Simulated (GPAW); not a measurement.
# Cr (Im-3m) in GPAW: settings compared

One crystal, Cr, is run at these levels: PBEsol+D3(BJ)+ATM, PBEsol+D4; tasks: relaxation of cell and atoms.

Everything below comes from runs of GPAW 26.7.0. Logs are shortened: lines on timing, memory, paths and dates and some standing lists are left out, and cuts for length are marked. The log counts tension as positive stress, the text compression.

## 1. The structure

The structure is cubic, space group Im-3m (No. 229). The conventional cell has a = 2.969 Å, b = 2.969 Å, c = 2.969 Å, α = 90.00°, β = 90.00°, γ = 90.00°. Cr (site symmetry m-3m) has 8 Cr at 2.57 Å as nearest neighbours.

## 2. Relaxation of cell and atoms, PBEsol+D3(BJ)+ATM, collinear spin, ferromagnetic start

run.py reads:

```python
from ase import Atoms
from ase.calculators.mixing import SumCalculator
from ase.filters import FrechetCellFilter
from ase.io import write
from ase.optimize import BFGS
from dftd3.ase import DFTD3
from gpaw import GPAW, PW, setup_paths

setup_paths.insert(0, '.')

atoms = Atoms(['Cr'],
              cell=[[-1.4844496776, 1.4844496776, 1.4844496776],
                    [1.4844496776, -1.4844496776, 1.4844496776],
                    [1.4844496776, 1.4844496776, -1.4844496776]],
              scaled_positions=[[0.0, 0.0, 0.0]],
              pbc=True)
atoms.set_initial_magnetic_moments([3.0])

calc = GPAW(mode=PW(600),
            xc='PBEsol',
            kpts={'size': (12, 12, 12), 'gamma': True},
            occupations={'name': 'fermi-dirac', 'width': 0.05},
            nbands=11,
            convergence={'density': 1e-05, 'forces': 0.0001},
            maxiter=150,
            txt='gpaw.txt')
atoms.calc = SumCalculator([calc, DFTD3(damping='d3bj', params_tweaks=dict(method='pbesol', atm=True))])
opt = BFGS(FrechetCellFilter(atoms), trajectory='relax.traj', logfile='-')
done = opt.run(fmax=0.02, steps=60)
calc.write('gs.gpw')
write('result.traj', atoms)
print('Converged:', done)
print('Cell:', atoms.cell.cellpar().round(4))
print('Volume:', round(atoms.get_volume(), 4))
print(atoms.get_scaled_positions().round(5))
```

Potentials or basis: PAW data sets generated in the run's folder for this functional, pw.

Launch:

```sh
> gpaw-setup -f PBEsol Cr
> OMP_NUM_THREADS=1 python run.py
```

gpaw.txt:

```text
__  _  _
 | _ |_)|_||  |
 |__||  | ||/\| - 26.7.0

Input parameters:
  mode=PW(ecut=600.0),
  convergence={'density': 1e-05, 'forces': 0.0001},
  kpts=MonkhorstPack(size=(12, 12, 12), gamma=True),
  maxiter=150,
  nbands=11,
  occupations=Occupations(name='fermi-dirac', width=0.05),
  xc=XC(name='PBEsol')

Diagonalizing LCAO Hamiltonian
Converting LCAO to pw mode

       Cr

Atoms  # Å, Bohr magnetons
|   | symbol |        x |        y |        z |    initial magnetic moments |
|---|--------|----------|----------|----------|-----------------------------|
| 0 |     Cr | 0.000000 | 0.000000 | 0.000000 | ( 0.0000,  0.0000,  3.0000) |

Unit cell  # Å
| periodic |         x |         y |         z |  lengths |     angles |
|----------|-----------|-----------|-----------|----------|------------|
|      yes | -1.484450 |  1.484450 |  1.484450 | 2.571142 | 109.471221 |
|      yes |  1.484450 | -1.484450 |  1.484450 | 2.571142 | 109.471221 |
|      yes |  1.484450 |  1.484450 | -1.484450 | 2.571142 | 109.471221 |

Number of symmetries: 48
Symmetry operations  # r_c * U_cc + t_c -> r_c
|    | kind |            matrix            |
|----|------|------------------------------|
|  0 |  σ   |  1, 1, 1,  0, 0,-1,  0,-1, 0 |
|  1 |  C4  |  1, 1, 1,  0, 0,-1, -1, 0, 0 |
|  2 |  C2  |  1, 1, 1,  0,-1, 0,  0, 0,-1 |
|  3 |  S6  |  1, 1, 1,  0,-1, 0, -1, 0, 0 |
|  4 |  S6  |  1, 1, 1, -1, 0, 0,  0, 0,-1 |
|  5 |  C4  |  1, 1, 1, -1, 0, 0,  0,-1, 0 |
|  6 |  E   |  1, 0, 0,  0, 1, 0,  0, 0, 1 |
|  7 |  σ   |  1, 0, 0,  0, 1, 0, -1,-1,-1 |
|  8 |  σ   |  1, 0, 0,  0, 0, 1,  0, 1, 0 |
[... 183 lines left out ...]
dipole moment: (-3.682222, -3.682222, -3.682222)  # |e|*Ang

Total magnetic moment: (0.000000, 0.000000, -0.000000)

Local magnetic moments
|        x |        y |        z |
|----------|----------|----------|
| 0.000000 | 0.000000 | 0.000000 |  # Cr   0

Fermi level: 9.366
Eigenvalues  # (at kpt = [-0.000, -0.000, -0.000])
| band index |      eig [eV] | occ [0-1] |      eig [eV] | occ [0-1] |
|------------|---------------|-----------|---------------|-----------|
|          0 |         2.063 |     1.000 |         2.063 |     1.000 |
|          1 |         8.646 |     1.000 |         8.646 |     1.000 |
|          2 |         8.646 |     1.000 |         8.646 |     1.000 |
|          3 |         8.646 |     1.000 |         8.646 |     1.000 |
|          4 |        10.318 |     0.000 |        10.318 |     0.000 |
|          5 |        10.318 |     0.000 |        10.318 |     0.000 |
|          6 |        21.042 |     0.000 |        21.042 |     0.000 |
|          7 |        21.042 |     0.000 |        21.042 |     0.000 |
|          8 |        21.042 |     0.000 |        21.042 |     0.000 |
|          9 |        31.205 |     0.000 |        31.205 |     0.000 |
|         10 |        31.443 |     0.000 |        31.443 |     0.000 |

No gap
No difference between direct/indirect transitions

Stress tensor  # eV/Ang^3
|        x |         y |         z |
|----------|-----------|-----------|
| 0.202989 |  0.000000 |  0.000000 |
| 0.000000 |  0.202989 | -0.000000 |
| 0.000000 | -0.000000 |  0.202989 |

Forces  # eV/Ang
|       x |       y |       z |
|---------|---------|---------|
| 0.00000 | 0.00000 | 0.00000 |  # Cr   0

Interpolating wave functions to new cell

       Cr

Atoms  # Å, Bohr magnetons
|   | symbol |         x |        y |        z |    initial magnetic moments |
|---|--------|-----------|----------|----------|-----------------------------|
| 0 |     Cr | -0.000000 | 0.000000 | 0.000000 | ( 0.0000,  0.0000,  0.0000) |

Unit cell  # Å
| periodic |         x |         y |         z |  lengths |     angles |
|----------|-----------|-----------|-----------|----------|------------|
|      yes | -1.422572 |  1.422572 |  1.422572 | 2.463966 | 109.471221 |
|      yes |  1.422572 | -1.422572 |  1.422572 | 2.463966 | 109.471221 |
|      yes |  1.422572 |  1.422572 | -1.422572 | 2.463966 | 109.471221 |

Number of symmetries: 48
Symmetry operations  # r_c * U_cc + t_c -> r_c
|    | kind |            matrix            |
|----|------|------------------------------|
|  0 |  σ   |  1, 1, 1,  0, 0,-1,  0,-1, 0 |
|  1 |  C4  |  1, 1, 1,  0, 0,-1, -1, 0, 0 |
|  2 |  C2  |  1, 1, 1,  0,-1, 0,  0, 0,-1 |
|  3 |  S6  |  1, 1, 1,  0,-1, 0, -1, 0, 0 |
|  4 |  S6  |  1, 1, 1, -1, 0, 0,  0, 0,-1 |
|  5 |  C4  |  1, 1, 1, -1, 0, 0,  0,-1, 0 |
|  6 |  E   |  1, 0, 0,  0, 1, 0,  0, 0, 1 |
|  7 |  σ   |  1, 0, 0,  0, 1, 0, -1,-1,-1 |
|  8 |  σ   |  1, 0, 0,  0, 0, 1,  0, 1, 0 |
[... 178 lines left out ...]
dipole moment: (-3.527690, -3.527690, -3.527690)  # |e|*Ang

Total magnetic moment: (0.000000, 0.000000, -0.000000)

Local magnetic moments
|        x |        y |         z |
|----------|----------|-----------|
| 0.000000 | 0.000000 | -0.000000 |  # Cr   0

Fermi level: 11.167
Eigenvalues  # (at kpt = [-0.000, -0.000, -0.000])
| band index |      eig [eV] | occ [0-1] |      eig [eV] | occ [0-1] |
|------------|---------------|-----------|---------------|-----------|
|          0 |         3.347 |     1.000 |         3.347 |     1.000 |
|          1 |        10.286 |     1.000 |        10.286 |     1.000 |
|          2 |        10.286 |     1.000 |        10.286 |     1.000 |
|          3 |        10.286 |     1.000 |        10.286 |     1.000 |
|          4 |        12.271 |     0.000 |        12.271 |     0.000 |
|          5 |        12.271 |     0.000 |        12.271 |     0.000 |
|          6 |        22.867 |     0.000 |        22.867 |     0.000 |
|          7 |        22.867 |     0.000 |        22.867 |     0.000 |
|          8 |        22.867 |     0.000 |        22.867 |     0.000 |
|          9 |        33.025 |     0.000 |        33.025 |     0.000 |
|         10 |        34.420 |     0.000 |        34.420 |     0.000 |

No gap
No difference between direct/indirect transitions

Stress tensor  # eV/Ang^3
|        x |         y |         z |
|----------|-----------|-----------|
| 0.060815 |  0.000000 |  0.000000 |
| 0.000000 |  0.060815 | -0.000000 |
| 0.000000 | -0.000000 |  0.060815 |

Forces  # eV/Ang
|        x |       y |        z |
|----------|---------|----------|
| -0.00000 | 0.00000 | -0.00000 |  # Cr   0

Interpolating wave functions to new cell

       Cr

Atoms  # Å, Bohr magnetons
|   | symbol |         x |        y |        z |    initial magnetic moments |
|---|--------|-----------|----------|----------|-----------------------------|
| 0 |     Cr | -0.000000 | 0.000000 | 0.000000 | ( 0.0000,  0.0000, -0.0000) |

Unit cell  # Å
| periodic |         x |         y |         z |  lengths |     angles |
|----------|-----------|-----------|-----------|----------|------------|
|      yes | -1.389700 |  1.389700 |  1.389700 | 2.407030 | 109.471221 |
|      yes |  1.389700 | -1.389700 |  1.389700 | 2.407030 | 109.471221 |
|      yes |  1.389700 |  1.389700 | -1.389700 | 2.407030 | 109.471221 |

Number of symmetries: 48
Symmetry operations  # r_c * U_cc + t_c -> r_c
|    | kind |            matrix            |
|----|------|------------------------------|
|  0 |  σ   |  1, 1, 1,  0, 0,-1,  0,-1, 0 |
|  1 |  C4  |  1, 1, 1,  0, 0,-1, -1, 0, 0 |
|  2 |  C2  |  1, 1, 1,  0,-1, 0,  0, 0,-1 |
|  3 |  S6  |  1, 1, 1,  0,-1, 0, -1, 0, 0 |
|  4 |  S6  |  1, 1, 1, -1, 0, 0,  0, 0,-1 |
|  5 |  C4  |  1, 1, 1, -1, 0, 0,  0,-1, 0 |
|  6 |  E   |  1, 0, 0,  0, 1, 0,  0, 0, 1 |
|  7 |  σ   |  1, 0, 0,  0, 1, 0, -1,-1,-1 |
|  8 |  σ   |  1, 0, 0,  0, 0, 1,  0, 1, 0 |
[... 178 lines left out ...]
dipole moment: (-3.443018, -3.443018, -3.443018)  # |e|*Ang

Total magnetic moment: (0.000000, 0.000000, 0.000000)

Local magnetic moments
|        x |        y |        z |
|----------|----------|----------|
| 0.000000 | 0.000000 | 0.000000 |  # Cr   0

Fermi level: 12.244
Eigenvalues  # (at kpt = [-0.000, -0.000, -0.000])
| band index |      eig [eV] | occ [0-1] |      eig [eV] | occ [0-1] |
|------------|---------------|-----------|---------------|-----------|
|          0 |         4.166 |     1.000 |         4.166 |     1.000 |
|          1 |        11.262 |     1.000 |        11.262 |     1.000 |
|          2 |        11.262 |     1.000 |        11.262 |     1.000 |
|          3 |        11.262 |     1.000 |        11.262 |     1.000 |
|          4 |        13.443 |     0.000 |        13.443 |     0.000 |
|          5 |        13.443 |     0.000 |        13.443 |     0.000 |
|          6 |        23.942 |     0.000 |        23.942 |     0.000 |
|          7 |        23.942 |     0.000 |        23.942 |     0.000 |
|          8 |        23.942 |     0.000 |        23.942 |     0.000 |
|          9 |        34.164 |     0.000 |        34.164 |     0.000 |
|         10 |        36.166 |     0.000 |        36.166 |     0.000 |

No gap
No difference between direct/indirect transitions

Stress tensor  # eV/Ang^3
|         x |         y |         z |
|-----------|-----------|-----------|
| -0.061381 | -0.000000 | -0.000000 |
| -0.000000 | -0.061381 |  0.000000 |
| -0.000000 |  0.000000 | -0.061381 |

Forces  # eV/Ang
|       x |       y |        z |
|---------|---------|----------|
| 0.00000 | 0.00000 | -0.00000 |  # Cr   0

Interpolating wave functions to new cell

       Cr

Atoms  # Å, Bohr magnetons
|   | symbol |         x |        y |         z |    initial magnetic moments |
|---|--------|-----------|----------|-----------|-----------------------------|
| 0 |     Cr | -0.000000 | 0.000000 | -0.000000 | ( 0.0000,  0.0000,  0.0000) |

Unit cell  # Å
| periodic |         x |         y |         z |  lengths |     angles |
|----------|-----------|-----------|-----------|----------|------------|
|      yes | -1.396622 |  1.396622 |  1.396622 | 2.419020 | 109.471221 |
|      yes |  1.396622 | -1.396622 |  1.396622 | 2.419020 | 109.471221 |
|      yes |  1.396622 |  1.396622 | -1.396622 | 2.419020 | 109.471221 |

Number of symmetries: 48
Symmetry operations  # r_c * U_cc + t_c -> r_c
|    | kind |            matrix            |
|----|------|------------------------------|
|  0 |  σ   |  1, 1, 1,  0, 0,-1,  0,-1, 0 |
|  1 |  C4  |  1, 1, 1,  0, 0,-1, -1, 0, 0 |
|  2 |  C2  |  1, 1, 1,  0,-1, 0,  0, 0,-1 |
|  3 |  S6  |  1, 1, 1,  0,-1, 0, -1, 0, 0 |
|  4 |  S6  |  1, 1, 1, -1, 0, 0,  0, 0,-1 |
|  5 |  C4  |  1, 1, 1, -1, 0, 0,  0,-1, 0 |
|  6 |  E   |  1, 0, 0,  0, 1, 0,  0, 0, 1 |
|  7 |  σ   |  1, 0, 0,  0, 1, 0, -1,-1,-1 |
|  8 |  σ   |  1, 0, 0,  0, 0, 1,  0, 1, 0 |
[... 177 lines left out ...]
dipole moment: (-3.461017, -3.461017, -3.461017)  # |e|*Ang

Total magnetic moment: (0.000000, 0.000000, 0.000000)

Local magnetic moments
|        x |        y |         z |
|----------|----------|-----------|
| 0.000000 | 0.000000 | -0.000000 |  # Cr   0

Fermi level: 12.010
Eigenvalues  # (at kpt = [-0.000, -0.000, -0.000])
| band index |      eig [eV] | occ [0-1] |      eig [eV] | occ [0-1] |
|------------|---------------|-----------|---------------|-----------|
|          0 |         3.984 |     1.000 |         3.984 |     1.000 |
|          1 |        11.050 |     1.000 |        11.050 |     1.000 |
|          2 |        11.050 |     1.000 |        11.050 |     1.000 |
|          3 |        11.050 |     1.000 |        11.050 |     1.000 |
|          4 |        13.188 |     0.000 |        13.188 |     0.000 |
|          5 |        13.188 |     0.000 |        13.188 |     0.000 |
|          6 |        23.711 |     0.000 |        23.711 |     0.000 |
|          7 |        23.711 |     0.000 |        23.711 |     0.000 |
|          8 |        23.711 |     0.000 |        23.711 |     0.000 |
|          9 |        33.914 |     0.000 |        33.914 |     0.000 |
|         10 |        35.788 |     0.000 |        35.788 |     0.000 |

No gap
No difference between direct/indirect transitions

Stress tensor  # eV/Ang^3
|         x |         y |         z |
|-----------|-----------|-----------|
| -0.032316 |  0.000000 | -0.000000 |
|  0.000000 | -0.032316 | -0.000000 |
| -0.000000 | -0.000000 | -0.032316 |

Forces  # eV/Ang
|       x |       y |       z |
|---------|---------|---------|
| 0.00000 | 0.00000 | 0.00000 |  # Cr   0

# Writing to gs.gpw (mode='')
```

It took 47 s on 1 thread of Arm Neoverse V2, shared host; peak memory 0.18 GiB.

Results:

| Property | Result |
| --- | --- |
| Free energy | -10.5149 eV |
| Relaxed volume | 10.90 Å³/atom |
| Relaxed cell | a = 2.419 Å, b = 2.419 Å, c = 2.419 Å, α = 109.47°, β = 109.47°, γ = 109.47° |
| Space group after relaxing (to 0.05 Å) | Im-3m (No. 229) |
| Energy gained by relaxing | 287.9 meV/atom |
| Ionic steps | 4 |
| Pressure after relaxing | -0.3 GPa |
| Band gap on the k mesh | none (metal or under the smearing width) |
| Net moment | 0.00 μB per cell |
| Dispersion energy per atom | -0.426 eV |

The path:
| step | energy change (eV) | largest force (eV/Å) | pressure (GPa) | volume (Å³) |
| --- | --- | --- | --- | --- |
| 1 | 0.0000 | 0.0000 | -36.50 | 13.08 |
| 2 | -0.2597 | 0.0000 | -14.70 | 11.52 |
| 3 | -0.2855 | 0.0000 | 4.25 | 10.74 |
| 4 | -0.2879 | 0.0000 | -0.26 | 10.90 |

Final structure:
```yaml
crystal:
  lattice:
    - [-1.39662, 1.39662, 1.39662]
    - [1.39662, -1.39662, 1.39662]
    - [1.39662, 1.39662, -1.39662]
  atoms:
    - { symbol: Cr, position: [0.00000, 0.00000, 0.00000] }
```

Caveat: each step starts from the last one's moments, so a moment once lost doesn't come back; the starting moments collapsed, and a magnetic state may lie lower; the real-space grid changes only in steps as the cell moves; the volume moved by over 15 % at a fixed basis, so the end points are rough; pairwise dispersion overbinds metals, which lowers pressure and volume.

## 3. Relaxation of cell and atoms, PBEsol+D4, collinear spin, ferromagnetic start

run.py: that of step 2 with these lines changed.

```diff
@@ -5,3 +5,3 @@
 from ase.optimize import BFGS
-from dftd3.ase import DFTD3
+from dftd4.ase import DFTD4
 from gpaw import GPAW, PW, setup_paths
@@ -26,3 +26,3 @@
             txt='gpaw.txt')
-atoms.calc = SumCalculator([calc, DFTD3(damping='d3bj', params_tweaks=dict(method='pbesol', atm=True))])
+atoms.calc = SumCalculator([calc, DFTD4(method='pbesol')])
 opt = BFGS(FrechetCellFilter(atoms), trajectory='relax.traj', logfile='-')
```

Potentials or basis: PAW data sets generated in the run's folder for this functional, pw.

Launch:

```sh
> gpaw-setup -f PBEsol Cr
> OMP_NUM_THREADS=1 python run.py
```

It took 50 s on 1 thread of Arm Neoverse V2, shared host; peak memory 0.17 GiB.

Results (log left out):

- Free energy: -10.3623 eV
- Relaxed volume: 10.96 Å³/atom
- Relaxed cell: a = 2.424 Å, b = 2.424 Å, c = 2.424 Å, α = 109.47°, β = 109.47°, γ = 109.47°
- Space group after relaxing (to 0.05 Å): Im-3m (No. 229)
- Energy gained by relaxing: 267.0 meV/atom
- Ionic steps: 4
- Pressure after relaxing: -0.2 GPa
- Band gap on the k mesh: none (metal or under the smearing width)
- Net moment: 0.00 μB per cell
- Dispersion energy per atom: -0.271 eV

Step by step:
```csv
step,energy change (eV),largest force (eV/Å),pressure (GPa),volume (Å³)
1,0.0000,0.0000,-35.13,13.08
2,-0.2405,0.0000,-14.13,11.57
3,-0.2649,0.0000,3.92,10.81
4,-0.2670,0.0000,-0.24,10.96
```

Final structure:
```cif
data_structure
_symmetry_space_group_name_H-M 'P 1'
_symmetry_Int_Tables_number 1
_cell_length_a 2.4239
_cell_length_b 2.4239
_cell_length_c 2.4239
_cell_angle_alpha 109.471
_cell_angle_beta 109.471
_cell_angle_gamma 109.471
_cell_volume 10.96
loop_
_atom_site_label
_atom_site_type_symbol
_atom_site_fract_x
_atom_site_fract_y
_atom_site_fract_z
_atom_site_occupancy
Cr1 Cr 0.00000 0.00000 0.00000 1
```

Levels at points of the mesh, in eV from the Fermi level:
Spin up:
```csv
k point,band 1,band 2,band 3,band 4,band 5,band 6,band 7
"(0.00, 0.00, 0.00)",-8.00,-0.95,-0.95,-0.95,1.17,1.17,11.70
"(0.50, 0.50, 0.00)",-4.63,-2.59,1.20,1.30,1.54,3.08,10.55
"(0.50, 0.50, 0.50)",-4.60,-4.60,2.65,2.65,2.65,10.36,10.36
```
Spin down:
```tsv
k point	band 1	band 2	band 3	band 4	band 5	band 6	band 7
(0.00, 0.00, 0.00)	-8.00	-0.95	-0.95	-0.95	1.17	1.17	11.70
(0.50, 0.50, 0.00)	-4.63	-2.59	1.20	1.30	1.54	3.08	10.55
(0.50, 0.50, 0.50)	-4.60	-4.60	2.65	2.65	2.65	10.36	10.36
```

Caveat: each step starts from the last one's moments, so a moment once lost doesn't come back; the starting moments collapsed, and a magnetic state may lie lower; the real-space grid changes only in steps as the cell moves; the volume moved by over 15 % at a fixed basis, so the end points are rough; pairwise dispersion overbinds metals, which lowers pressure and volume.
